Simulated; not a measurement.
**Match the results to the functionals**

ZnSe in space group F-43m was relaxed by PAW and its Kohn-Sham band edges (generalised Kohn-Sham for r²SCAN; the gap between refined extrema, the direct gap on the fine mesh) computed by all-electron LAPW, scalar-relativistic, once under each of LDA, PBEsol, r²SCAN.

| quantity | A | B | C |
| --- | --- | --- | --- |
| volume (Å³/atom) | 21.57 | 22.34 | 22.74 |
| cell | a = 5.568 Å | a = 5.633 Å | a = 5.666 Å |
| gap | 1.25 eV | 1.24 eV | 1.88 eV |
| least direct gap | 1.25 eV | 1.24 eV | 1.88 eV |
| electron conductivity mass | 0.090 mₑ | 0.091 mₑ | 0.124 mₑ |
| ε∞ without local fields (PAW) | 8.05 | 7.89 | 6.55 |

Task: Which column belongs to which functional?

Result: A is LDA, B is PBEsol, C is r²SCAN. The volumes rise from LDA over PBEsol to r²SCAN here. LDA's overbinding makes it the smallest as a rule; the order of the other two is common but has exceptions.

Settings: (A) k mesh 8×8×8, fixed occupations, basis error target 1 meV/atom. (B) k mesh 8×8×8, fixed occupations, basis error target 1 meV/atom. (C) k mesh 8×8×8, fixed occupations, basis error target 1 meV/atom.

Known limits: no spin-orbit coupling on heavy atoms; semilocal gaps are low, and light masses and ε∞ follow the gap.

Timing: 9 timed runs behind this (inputs of 2 atoms) needed 11 s to 1.9 min of wall time each (median 58 s), on one thread of Arm Neoverse V1 or Arm Neoverse V2. Of these: LDA band structure (2 runs), 53 to 91 s each; PBEsol band structure (2 runs), 58 to 91 s each; r2SCAN band structure (2 runs), 1.7 to 1.9 min each. Each time covers all that its run computed. The hosts were shared, and the program was a development build.
